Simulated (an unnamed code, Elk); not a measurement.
MgSe: levels with and without spin–orbit coupling

```
Mg Se
1.0
     0.00000    2.72550    2.72550
     2.72550    0.00000    2.72550
     2.72550    2.72550    0.00000
Mg Se
1 1
Direct
  0.00000 0.00000 0.00000
  0.50000 0.50000 0.50000
```

Atom numbers follow the list: Mg1, Se2.

The cell is COD entry 9008673, as deposited and not checked against the literature; nothing was relaxed. It is an old determination, and later ones may differ.

Levels of theory: DFT, PBE, all-electron APW+lo, Dirac cores, scalar-relativistic bands (Elk 11.2.3 with local patches); DFT, PBE, all-electron APW+lo, Dirac cores, scalar-relativistic bands with second-variational spin-orbit coupling (Elk 11.2.3 with local patches).

The runs use a Γ-centred 9×9×9 k mesh, Fermi–Dirac smearing of 0.0272 eV, R·Kmax = 8 on the mean sphere radius, lmax = 10, no spin polarisation; Elk's stock basis has no local orbital for empty d or f shells, so empty levels can lie too high; the unnamed code's LAPW agrees with Elk's plain run of this crystal within 0.15 eV in the gap (where the two part, Elk's levels and gaps are left out).

Levels between -8 and 5 eV, each run counted from its own valence-band top. Scalar levels are listed once for both spins; with the coupling every spinor state is counted. Levels near the edges of the range can cross them.

Task: At Γ (0.000, 0.000, 0.000) the scalar-relativistic levels are 0.00 (×3), 2.61. What are they with spin–orbit coupling?

Result: -0.42 (×2), 0.00 (×4), 2.47 (×2).

Task: At X (0.500, 0.000, 0.500) the scalar-relativistic levels are -4.25, -1.78 (×2), 1.82, 3.99. What are they with spin–orbit coupling?

Result: -4.40 (×2), -2.02 (×2), -1.82 (×2), 1.69 (×2), 3.85 (×2).

Task: At K (0.375, 0.375, 0.750) the scalar-relativistic levels are -3.76, -3.33, -1.43, 3.06. What are they with spin–orbit coupling?

Result: -3.92 (×2), -3.46 (×2), -1.57 (×2), 2.92 (×2).

Task: Without the coupling the gap is 1.82 eV, indirect from Γ to X (0.5, 0, 0.5). And with it?

Result: 1.69 eV, indirect from Γ to X (0.5, 0, 0.5).

Wall times with 2 atoms in the input: unnamed code, 12 s on one thread of Arm Neoverse V1. The times give a sense of scale. The hosts were shared, so the times are rough. The unnamed code was a development build.
